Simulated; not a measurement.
Starting structure of a cell relaxation (symmetry kept):

```
Ni O
1.0
     1.40214    0.80953    4.84540
    -1.40214    0.80953    4.84540
     0.00000   -1.61906    4.84540
Ni O
1 2
Direct
  0.00000 0.00000 0.00000
  0.60078 0.60078 0.60078
  0.39922 0.39922 0.39922
```

All numbers below come from an electronic-structure code, DFT PBE+U+D3(BJ), scalar-relativistic, plane waves, PAW.

Cutoff 420 eV; k points 12×12×12 on the computed 3-atom cell (Γ-centred); Gaussian smearing, width 0.02 eV; U_eff Ni 6.20 eV on the d shells (Löwdin-orthogonalised atomic orbitals); no spin polarisation.

**Question.** What does it relax to?

**Answer.** The volume stays the same within 0.01 Å³/atom to 11.00 Å³/atom, and the energy changes by under 0.1 meV/atom. Final structure:
```
Ni O
1.0
     1.40214    0.80953    4.84540
    -1.40214    0.80953    4.84540
     0.00000   -1.61906    4.84540
Ni O
1 2
Direct
  0.00000 0.00000 0.00000
  0.60078 0.60078 0.60078
  0.39922 0.39922 0.39922
```

Cost: 1 run of about 0.25 core-minutes, on Intel Xeon 6975P-C (Granite Rapids) (shared hosts).